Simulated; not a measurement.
# TiRh: stable or not

It was relaxed at this level from a cell as deposited in COD.

Computed with an electronic-structure code, DFT PBE, scalar-relativistic, plane waves, PAW. Settings of the last relaxation (2-atom cell): 420 eV, 18×18×16 k points, Gaussian smearing of 0.10 eV, no spin polarisation.

```cif
data_structure
_symmetry_space_group_name_H-M 'P 1'
_symmetry_Int_Tables_number 1
_cell_length_a 2.9606
_cell_length_b 2.9606
_cell_length_c 3.4194
_cell_angle_alpha 90.000
_cell_angle_beta 90.000
_cell_angle_gamma 90.000
_cell_volume 29.97
loop_
_atom_site_label
_atom_site_type_symbol
_atom_site_fract_x
_atom_site_fract_y
_atom_site_fract_z
_atom_site_occupancy
Ti1 Ti 0.50000 0.50000 0.50000 1
Rh1 Rh 0.00000 0.00000 0.00000 1
```

The zero of energy is the elements' standard structures at the same level; no fitted shifts are applied.

Task: These tests were run: energy against the elements; phonons at Γ; elastic tensor. What do they show?

Result:

```
                       test                        result
energy against the elements                 −0.74 eV/atom
               phonons at Γ  lowest optical mode 173 cm⁻¹
             elastic tensor       least eigenvalue 48 GPa
```

It fails none of these tests. Competing phases weren't compared here. Phonons away from Γ weren't computed.

The run for the phonons used a 20×20×16 k mesh and Fermi–Dirac smearing of 0.15 eV. The run for the elastic tensor used a 20×20×16 k mesh and Fermi–Dirac smearing of 0.15 eV.

Wall time of the runs, where recorded: PBE single point (2 runs, 2 atoms), 2.2 to 6.7 s each; PBE cell relaxation (2 atoms), 84 s; PBE phonon run, 7.3 min; PBE elastic-constant run (2 atoms), 9.2 min. They ran on one thread of Arm Neoverse V1. The times give a sense of scale, and aren't a controlled comparison. The hosts were shared, so the times are rough. The program was a development build.
